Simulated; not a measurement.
# HfGe2 (Cmcm): reference runs

Reference runs on HfGe2: the cell as given and a disturbed copy.

All numbers are computed with an electronic-structure code; they aren't measurements. Logs are shortened: lines on timing, memory, paths and dates and some standing lists are left out, and cuts for length are marked.

## 1. Starting point

Symmetry: Cmcm, No. 63, orthorhombic system. Conventional cell: a = 3.815 Å, b = 15.004 Å, c = 3.780 Å, α = 90.00°, β = 90.00°, γ = 90.00°. Hf (site symmetry m2m) is surrounded by 10 Ge at 2.78 to 3.13 Å. Ge (site symmetry m2m) is surrounded by 2 Ge at 2.59 Å and 4 Hf at 2.78 Å. Around Ge (site symmetry m2m) lie 4 Ge at 2.69 Å and 4 Hf at 2.87 to 2.88 Å.

## 2. Single point, PBE

Contents of input.yaml:

```yaml
crystal:
  lattice:
    - [1.9077, -7.502, 0.0]
    - [1.9077, 7.502, 0.0]
    - [0.0, 0.0, 3.7798]
  atoms:
    - { symbol: Hf, position: [0.106, 0.894, 0.25] }
    - { symbol: Hf, position: [0.894, 0.106, 0.75] }
    - { symbol: Ge, position: [0.441, 0.559, 0.25] }
    - { symbol: Ge, position: [0.559, 0.441, 0.75] }
    - { symbol: Ge, position: [0.75, 0.25, 0.25] }
    - { symbol: Ge, position: [0.25, 0.75, 0.75] }
hamiltonian:
  xc: pbe
  pseudopotentials: { kind: paw }
kpoints:
  mp_grid: { grid: [7, 7, 7] }
scf:
  occupations: { method: fermi_dirac, width: 0.05 }
output:
  forces: true
  stress: true
  eigenvalues: true
```

Potentials or basis: built-in PAW.

The run is started by

```sh
dft run input.yaml --threads 2 --pin off --max-ram 5120MiB --backend cpu --events-out ev --progress --plain --runs-dir out
```

Log:

```text
Warning: RAYON_NUM_THREADS=2 ignored (pool sized by the plan → 2); use --threads N
basis.fft_grid_basis auto: the FFT boxes are laid along the combinations [[1, 1, 0], [0, 1, 0], [0, 0, 1]] of the cell's own vectors, 3.815, 7.741 and 3.780 Å long. The dense box has 27×54×27 points. Along the cell's own vectors, as sized, it would have 54×54×27, 2.00 times as many. Of the 8 symmetry operations that the crystal satisfies within crystal.symmetry.tolerance (time reversal apart; of a slab, those that keep its plane) the dense box along the cell's own vectors carries 8, and the one as laid loses 4 of those. basis.fft_grid_basis: typed keeps the cell's own vectors: state it where this run's energies or levels are differenced outside the engine with another run's, or held beside a run that keeps those vectors.
Engine: dft, x86_64-unknown-linux-gnu
Pseudopotentials: kind: paw
Pseudopotential: Hf, paw, valence charge 26, recommended cutoff 420 eV (normal), Hf.paw
Pseudopotential: Ge, paw, valence charge 14, recommended cutoff 420 eV (normal), Ge.paw
Functional definition: PBE
  parameter kappa = 0.804
  parameter beta = 0.06672455060314922
  exchange = pbe_x(kappa = kappa, mu = beta*pi^2/3)
  correlation = pbe_c(beta = beta)
Crystal: 6 atoms, lattice volume = 108.190 Å³
Basis set: ecut = 420 eV, 2095 PW (Γ), FFT grids on a1+a2, a2, a3, exchange–correlation on 54×108×54 points (8 copies of the dense FFT grid, shifted against one another)
Bands: 65, of which v1, the nominal top of the filled ones, is band 54 counted from 1 (53 counted from 0)
Symmetry: 8 space group operations
Space group: Cmcm (ITA 63), of the structure as read, at distance tolerance 4.8e-5 Å
k-points: 64 of 343
Non-local potential: Hf, projectors of the file, l = 0: 3, l = 1: 2, l = 2: 2, l = 3: 3
Non-local potential: Ge, projectors of the file, l = 0: 2, l = 1: 2, l = 2: 3, l = 3: 1
PAW form: soft (Blöchl's): semilocal exchange-correlation on the pseudo side does not see the compensation charge
PAW one-centre angular grid: Hf, 590 points (default); XC on 64 Gauss nodes
PAW one-centre angular grid: Ge, 590 points (default); XC on 64 Gauss nodes
Initial density: superposition of atomic densities (neutral atoms: chi_scale 0, normalization atom), corrected by the library's trained network
Initial wavefunctions: pseudopotential atomic-orbital guess
Functional: x = pbe(κ = 0.804, μ = 0.2195149727645171), c = pbe(β = 0.06672455060314922)
SCF iter   1: F=—  HF=-48625.450210 eV  |F-HF|=—  |Δ(HF+E_count)|=         —  Δρ=2.71e-3  dr2=1.57e-2  ethr=1.77e-3  ⟨swp⟩=5.7  Hψ=12756  notcnv=0  defer=47
preconditioner: auto → Kerker (q_TF=auto, 2.727 Å⁻¹)  [metal: Δε(μ)=0.022 eV  Ē_g=20.497 eV  σ=0.050 eV  W_gap=0.11  n_scr=44 (ndim 8)  ℏωp=36.4 eV  f_vac=0.000  D(μ)=2.10/eV (n_scr^D=14)]
SCF iter   2: F=—  HF=-48625.450791 eV  |F-HF|=—  |Δ(HF+E_count)|=   5.81e-4  Δρ=1.62e-3  dr2=6.21e-3  ethr=1.45e-5  ⟨swp⟩=2.0  Hψ=5446  notcnv=0  defer=65
SCF iter   3: F=—  HF=-48625.451099 eV  |F-HF|=—  |Δ(HF+E_count)|=   3.07e-4  Δρ=4.14e-4  dr2=5.88e-4  ethr=5.75e-6  ⟨swp⟩=2.0  Hψ=5649  notcnv=0  defer=65
SCF iter   4: F=—  HF=-48625.450830 eV  |F-HF|=—  |Δ(HF+E_count)|=   2.69e-4  Δρ=2.62e-4  dr2=2.18e-4  ethr=5.44e-7  ⟨swp⟩=2.0  Hψ=7450  notcnv=0  defer=65
SCF iter   5: F=—  HF=-48625.450798 eV  |F-HF|=—  |Δ(HF+E_count)|=   3.24e-5  Δρ=9.30e-5  dr2=1.81e-5  ethr=2.02e-7  ⟨swp⟩=2.9  Hψ=7103  notcnv=0  defer=65
SCF iter   6: F=—  HF=-48625.450795 eV  |F-HF|=—  |Δ(HF+E_count)|=   2.90e-6  Δρ=3.76e-5  dr2=3.64e-6  ethr=1.67e-8  ⟨swp⟩=2.0  Hψ=6933  notcnv=0  defer=65
SCF iter   7: F=—  HF=-48625.450795 eV  |F-HF|=—  |Δ(HF+E_count)|=   1.79e-7  Δρ=2.65e-5  dr2=1.48e-6  ethr=3.37e-9  ⟨swp⟩=2.0  Hψ=7332  notcnv=0  defer=65
SCF iter   8: F=-48625.450795 eV  HF=-48625.450795 eV  |F-HF|=2.11e-8  |Δ(HF+E_count)|=   1.19e-7  Δρ=7.32e-6  dr2=7.74e-8  ethr=9.26e-11  ⟨swp⟩=7.0  Hψ=17953  notcnv=0
SCF 1 converged in 8 iterations: F = -48625.450795 eV  dr2 = 7.74e-8
SCF converged after 8 iterations
Free energy (F): -48625.450795 eV
Harris-Foulkes:  -48625.450795 eV  (|F-HF|=2.11e-8)
Internal energy: -48625.433806 eV  (E = F + TS)
E sigma→0 (E₀):  -48625.442300 eV
Entropy (-TS):   -0.016989 eV (-2.831 meV/atom)
Fermi energy:    16.493182 eV
--- Per-component energies (eV) ---
  E_band       = -299.415082
  E_kinetic    = 1295.549745
  E_local      = -18757.732130  (includes V_loc(G=0)·N_el)
  E_nonlocal   = -817.199785
  E_hartree    = 8585.519395
  E_xc         = -905.127806
  E_vxc        = -795.109343  (∫ρ·V_xc dr)
  E_paw        = -21930.162923  (= ΣΔE_a)
  E_vpaw       = 1604.051415  (= ΣTr[D̂ρ^β])
  E_aug_tail   = 0.001296  (compensation charges beyond the density's cutoff)
  E_ewald      = -16096.281598
  E_smearing   = -0.016989  (= −TS)
  E_closure    = 0.000000  (closes the sum)
  Σ components = -48625.450795   (vs F -48625.450795, Δ=0.00e0)
--- Forces (eV/Å), atoms counted from 1 ---
  atom   1  Hf     0.00000000     0.11242379     0.00000000
  atom   2  Hf     0.00000000    -0.11242379    -0.00000000
  atom   3  Ge     0.00000000     0.22581753     0.00000000
  atom   4  Ge     0.00000000    -0.22581753    -0.00000000
  atom   5  Ge     0.00000000     0.01889821     0.00000000
  atom   6  Ge     0.00000000    -0.01889821    -0.00000000
  max |Σ_I F_I| component: 3.47e-18 eV/Å
--- Stress (GPa, compression-positive) ---
        0.419174       0.000000       0.000000
        0.000000       1.181176       0.000000
        0.000000       0.000000       1.048156
  P = ⅓ Tr σ = 0.8828 GPa (8.828 kbar)
--- Band table (eV; the first three rows and the last of 64) ---
  k-point 0: bands = ["-45.9678", "-45.9654", "-14.7018", "-14.6641", "-14.6549", "-14.6267", "-14.6235", "-14.6058", "-8.4300", "-8.3745", "-8.3345", "-8.2965", "-8.2919", "-8.2755", "-8.2440", "-8.2433", "-8.2373", "-8.2162", "-8.1948", "-8.1865", "-8.1408", "-8.1287", "-8.1259", "-8.0735", "-8.0514", "-8.0509", "-8.0085", "-7.9880", "3.5364", "4.0294", "4.0312", "4.0360", "4.0379", "4.0380", "4.0386", "4.0404", "4.0416", "4.0433", "4.0475", "4.0489", "4.0493", "4.0528", "4.0571", "5.3690", "7.5379", "12.0975", "13.4913", "13.5595", "13.5951", "13.6557", "14.2695", "14.2839", "14.3099", "16.2292", "17.9922", "18.1031", "18.2993", "18.3522", "18.5455", "18.6150", "18.7239", "19.1022", "20.1390", "20.4756", "20.5431"]
  k-point 1: bands = ["-45.9673", "-45.9652", "-14.6979", "-14.6631", "-14.6549", "-14.6441", "-14.6234", "-14.6214", "-8.4229", "-8.3671", "-8.3187", "-8.2976", "-8.2961", "-8.2746", "-8.2454", "-8.2418", "-8.2342", "-8.2131", "-8.1940", "-8.1860", "-8.1331", "-8.1249", "-8.1227", "-8.0804", "-8.0552", "-8.0551", "-8.0140", "-8.0065", "3.7650", "4.0307", "4.0337", "4.0358", "4.0362", "4.0384", "4.0390", "4.0405", "4.0432", "4.0449", "4.0462", "4.0491", "4.0509", "4.0521", "4.0572", "5.5499", "7.7592", "10.8962", "12.0650", "13.6874", "13.7635", "14.2221", "14.2563", "14.2662", "14.9596", "16.7883", "17.0753", "17.3494", "17.6776", "17.8732", "18.6774", "19.3979", "19.5524", "19.6673", "20.5231", "20.8024", "20.9340"]
  k-point 2: bands = ["-45.9663", "-45.9648", "-14.6937", "-14.6791", "-14.6607", "-14.6550", "-14.6500", "-14.6286", "-8.4023", "-8.3475", "-8.3102", "-8.2985", "-8.2774", "-8.2733", "-8.2672", "-8.2333", "-8.2085", "-8.2077", "-8.1911", "-8.1850", "-8.1148", "-8.1141", "-8.1124", "-8.0992", "-8.0666", "-8.0660", "-8.0575", "-8.0300", "4.0170", "4.0285", "4.0338", "4.0345", "4.0366", "4.0378", "4.0420", "4.0464", "4.0467", "4.0469", "4.0485", "4.0494", "4.0505", "4.0519", "4.4825", "6.0908", "8.1414", "9.1555", "10.4602", "13.1928", "14.1257", "14.1300", "14.4416", "14.5692", "15.9089", "15.9274", "16.5734", "17.3990", "17.5949", "18.2760", "18.5409", "19.2297", "19.4586", "20.1477", "20.2141", "20.7960", "21.8534"]
  k-point 63: bands = ["-45.9652", "-45.9647", "-14.7082", "-14.7079", "-14.6579", "-14.6560", "-14.6484", "-14.6383", "-8.3712", "-8.3367", "-8.3218", "-8.2943", "-8.2938", "-8.2855", "-8.2202", "-8.2102", "-8.2062", "-8.1878", "-8.1855", "-8.1712", "-8.1337", "-8.1294", "-8.0988", "-8.0986", "-8.0829", "-8.0824", "-8.0814", "-8.0541", "4.0234", "4.0262", "4.0318", "4.0322", "4.0369", "4.0381", "4.0419", "4.0435", "4.0475", "4.0482", "4.0501", "4.0514", "4.0519", "4.0522", "5.9404", "6.3279", "7.3345", "7.6338", "11.6050", "12.7269", "13.1666", "13.9892", "14.1712", "14.4869", "15.3610", "15.7486", "16.4972", "16.9409", "18.5469", "18.7917", "18.8930", "19.5004", "19.5853", "20.1963", "20.2496", "20.8449", "22.3656"]
```

It took 17 s on 2 threads of Intel Xeon at 2.70GHz, shared host; peak memory 0.66 GiB.

Results:

```
Free energy            : -48625.4508 eV
Pressure               : 0.9 GPa
Largest force          : 0.226 eV/Å
Band gap on the k mesh : none (metal or under the smearing width)
```

Forces in eV/Å, atoms in the order of the input:
```
Hf   0.000  0.112  0.000
Hf   0.000 -0.112  0.000
Ge   0.000  0.226  0.000
Ge   0.000 -0.226  0.000
Ge   0.000  0.019  0.000
Ge   0.000 -0.019  0.000
```

Levels at points of the mesh, in eV from the Fermi level:
| k point | band 51 | band 52 | band 53 | band 54 | band 55 | band 56 | band 57 | band 58 |
| --- | --- | --- | --- | --- | --- | --- | --- | --- |
| (0.00, 0.00, 0.00) | -2.22 | -2.21 | -2.18 | -0.26 | 1.50 | 1.61 | 1.81 | 1.86 |

The run has no spin-orbit coupling, so splittings on Hf are missing.

## 3. Single point, PBE (atoms moved at random, drawn with an rms of 0.05 Å)

Contents of input.yaml:

```yaml
crystal:
  lattice:
    - [1.9077, -7.502, 0.0]
    - [1.9077, 7.502, 0.0]
    - [0.0, 0.0, 3.7798]
  atoms:
    - { symbol: Hf, position: [0.105225, 0.893479, 0.246851] }
    - { symbol: Hf, position: [0.897493, 0.114171, 0.749181] }
    - { symbol: Ge, position: [0.443691, 0.561406, 0.242429] }
    - { symbol: Ge, position: [0.550437, 0.439259, 0.737111] }
    - { symbol: Ge, position: [0.753389, 0.259278, 0.249525] }
    - { symbol: Ge, position: [0.264517, 0.767904, 0.739853] }
hamiltonian:
  xc: pbe
  pseudopotentials: { kind: paw }
kpoints:
  mp_grid: { grid: [7, 7, 7] }
scf:
  occupations: { method: fermi_dirac, width: 0.05 }
output:
  forces: true
  stress: true
  eigenvalues: true
```

Potentials or basis: built-in PAW.

The run is started by

```sh
dft run input.yaml --threads 2 --pin off --max-ram 5120MiB --backend cpu --events-out ev --progress --plain --runs-dir out
```

Run time: 77 s. Hardware: 2 threads of Intel Xeon at 2.70GHz, shared host; peak memory 1 GiB.

Results (log left out):

| Quantity | Value |
| --- | --- |
| Free energy | -48625.4060 eV |
| Pressure | 1.1 GPa |
| Largest force | 0.570 eV/Å |
| Band gap on the k mesh | none (metal or under the smearing width) |

Forces on the atoms (eV/Å):
```
Hf  -0.016  0.379 -0.280
Hf  -0.079 -0.166 -0.185
Ge   0.109  0.469  0.106
Ge   0.146 -0.455  0.311
Ge   0.056 -0.161 -0.129
Ge  -0.216 -0.066  0.177
```

Stress tensor (GPa, compression positive):
```
 0.30  0.12 -0.02
 0.12  1.97 -0.04
-0.02 -0.04  1.16
```

Levels at points of the mesh, in eV from the Fermi level:
| k point | band 52 | band 53 | band 54 | band 55 | band 56 | band 57 |
| --- | --- | --- | --- | --- | --- | --- |
| (0.00, 0.00, 0.00) | -2.28 | -2.20 | -0.28 | 1.50 | 1.57 | 1.80 |

The run has no spin-orbit coupling, so splittings on Hf are missing.
